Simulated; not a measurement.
## Property card for MoSe2

The calculation used an electronic-structure code, DFT PBE+D3(BJ), scalar-relativistic, plane waves, PAW.

Cutoff 420 eV; k points 12×12×2 on the computed 6-atom cell (Γ-centred); Gaussian smearing, width 0.02 eV; no spin polarisation.

The structure is relaxed at this level of theory with its symmetry kept.

Symmetry: P6_3/mmc, No. 194, hexagonal system. The conventional cell has a = 3.277 Å, b = 3.277 Å, c = 12.740 Å, α = 90.00°, β = 90.00°, γ = 120.00°. Mo (site symmetry -6m2) has 6 Se at 2.53 Å as nearest neighbours. Around Se (site symmetry 3m) lie 3 Mo at 2.53 Å.

```
Volume per atom                                                                                                                             : 133.2 bohr³
Kohn–Sham band gap                                                                                                                          : 0.74 eV, indirect from Γ to (-0.185, 0.367, 0.000)
Löwdin character of the top 1 eV of the valence band                                                                                        : Mo 4d 58 %, Se 4p 38 %
Löwdin character of the lowest 1 eV of the conduction band                                                                                  : Mo 4d 67 %, Se 4p 27 %
Electron masses at the edge by Cartesian direction of the standard setting (m_e; degenerate bands sorted by energy; no spin-orbit coupling) : x: 0.61; y: 0.51; z: 0.47
Hole masses at the edge by Cartesian direction of the standard setting (m_e; degenerate bands sorted by energy; no spin-orbit coupling)     : x: 0.75; y: 0.75; z: 1.6
Bader charges (e)                                                                                                                           : Mo (2 in the cell) 0.96, Se (4 in the cell) -0.48
```

A ferromagnetic start lost its moments in a first run, so spin was left out; other magnetic orders weren't tried.

Cost: 11 of the runs behind this (inputs of 6 atoms) took 18 s to 2.4 min of wall time each (median 94 s), on one thread of Intel Xeon Platinum 8259CL (Skylake/Cascade Lake) or Intel Xeon at 2.7 GHz. For example: PBE+D3(BJ) cell relaxation, 24 s; PBE+D3(BJ) fixed-volume relaxation (7 runs), 69 s to 2 min each; PBE+D3(BJ) single point, 2.4 min. Launch command: `dft run input.yaml --threads 1 --pin off --max-ram 2560MiB --backend cpu --events-out ev --progress --plain --runs-dir out`. The times give a sense of scale, and aren't a controlled comparison. The hosts were shared with other jobs. The program was a development build.
